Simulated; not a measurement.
The system is AlP.

```
CELL_PARAMETERS angstrom
0.00000 2.72550 2.72550
2.72550 0.00000 2.72550
2.72550 2.72550 0.00000
ATOMIC_POSITIONS crystal
P 0.75000 0.75000 0.75000
Al 0.00000 0.00000 0.00000
```

| Property | Result |
| --- | --- |
| Program | unnamed code |
| Task | relaxation of cell and atoms |
| Functional | HSE03 |
| Potentials or basis | built-in PAW |
| Cutoff | 420 eV (not typed: the program's choice for these potentials) |
| k mesh | 4 × 4 × 4 |
| Occupations | fermi-dirac, width 0.05 eV |
| Spin | no spin polarisation |

At the start: volume 20.25 Å³/atom.

**Question.** How do energy, volume and symmetry change on relaxing?

**Answer.** It ends after 4 steps and the volume is 20.64 Å³/atom (+2.0 %); space group F-43m (No. 216, to 0.05 Å).

Step by step:
| step | energy change (eV) | largest force (eV/Å) | volume (Å³) |
| --- | --- | --- | --- |
| 1 | 0.0000 | 0.0000 | 40.49 |
| 2 | -0.0041 | 0.0000 | 41.11 |
| 3 | -0.0043 | 0.0000 | 41.28 |
| 4 | -0.0045 | 0.0000 | 41.28 |

Final structure:
```
P Al
1.0
     0.00000    2.74316    2.74316
     2.74316    0.00000    2.74316
     2.74316    2.74316    0.00000
P Al
1 1
Direct
  0.75000 0.75000 0.75000
  0.00000 0.00000 0.00000
```

Caveat: the k mesh is coarse (spacing up to 0.50 Å⁻¹), so the values aren't converged, least of all with exact exchange; the plane-wave basis is chosen anew once the cell has moved, so the energies of steps on either side of that aren't comparable; the PAW data sets come from PBE, with cores solved anew for the run's functional, which leaves a small shift of forces and pressure.

Cost: the HSE03 cell relaxation behind this (2 atoms in its input) needed 19 s of wall time on one NVIDIA H100 GPU, with 2 threads of AMD EPYC 7R13 (Zen 3). The host was shared, so the time is rough. The program was a development build.
